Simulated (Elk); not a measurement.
**LaMg₃: levels along high-symmetry lines**

```yaml
crystal:
  lattice:
    - [-2.64044, 2.64044, 3.74527]
    - [2.64044, -2.64044, 3.74527]
    - [2.64044, 2.64044, -3.74527]
  atoms:
    - { symbol: La, position: [0.00000, 0.00000, 0.00000] }
    - { symbol: Mg, position: [0.50000, 0.50000, 0.00000] }
    - { symbol: Mg, position: [0.25000, 0.75000, 0.50000] }
    - { symbol: Mg, position: [0.75000, 0.25000, 0.50000] }
```

Atom numbers follow the list: La1, Mg2, Mg3, Mg4.

Structure from Materials Project entry mp-2306 (possibly hypothetical), not relaxed further.

No spin–orbit coupling, which matters for the heavy atoms here.

All numbers below come from DFT, PBE, all-electron APW+lo, Dirac cores, scalar-relativistic bands in Elk 11.2.3 with local patches.

Numerical set-up: a Γ-centred 8×8×8 k mesh, Fermi–Dirac smearing of 0.0816 eV, R·Kmax = 8 on the mean sphere radius, lmax = 10, no spin polarisation; local orbitals for empty d or f shells were added to the species files; no run of a second program bears this one out, and levels, gaps and moments can depend on Elk's basis and start.

Points in fractions of the reciprocal vectors of this cell: Γ (0, 0, 0), X (0, 0, 0.5), P (0.25, 0.25, 0.25), N (0, 0.5, 0), M (0.5, 0.5, -0.5), S (0.374, 0.626, -0.374), S0 (-0.374, 0.374, 0.374). The path joins them by straight lines in the order Γ–X–P–N–Γ–M–S–S0–Γ; legs that retrace an earlier one aren't tabulated. Energies are in eV from the Fermi level.

Problem. Is there a gap?

Solution. none: with an odd electron count and no spin polarisation the bands can't all be full, a metal in this set-up (spin order or a larger cell could open a gap).

Problem. List the levels between -5 and 5 eV at the symmetry points.

Solution. 
Γ: -0.84 (×3), 0.76, 0.77, 0.85, 1.15, 1.16 (×2), 1.79 (×3), 2.82, 2.83 (×2), 3.20, 4.40
X: -3.51, -2.72, -2.34, -0.30, -0.29, 0.89, 1.58, 1.63, 1.65, 1.66, 1.71 (×2), 1.74, 1.82, 1.94 (×2), 4.75
P: -3.10, -2.59 (×2), -1.67, 0.67 (×2), 1.49, 1.65, 1.66, 1.71 (×3), 1.80, 1.90 (×2), 3.07, 4.91
N: -3.80, -3.52, -1.00, -0.99, 0.65, 1.23 (×2), 1.32, 1.48, 1.50, 1.66, 1.74 (×2), 1.80, 2.64, 2.78, 2.79
M: -3.52, -2.74, -2.32, -0.28 (×2), 0.89, 1.58, 1.64 (×2), 1.65, 1.71 (×2), 1.74, 1.82, 1.94 (×2), 4.75
S: -3.22, -2.75, -2.67, -0.59, -0.53, 0.99, 1.63, 1.67, 1.72, 1.72, 1.74, 1.77, 1.79, 1.90, 2.13, 2.63, 4.46
S0: -3.22, -2.75, -2.67, -0.59, -0.53, 0.99, 1.63, 1.67, 1.72, 1.72, 1.74, 1.77, 1.79, 1.90, 2.13, 2.63, 4.46

Cost: the Elk run behind this (4 atoms in its input) took 9.2 min of wall time on one thread of Arm Neoverse N1. Command: `OMP_NUM_THREADS=1 elk`. The host was shared, so the time is rough.
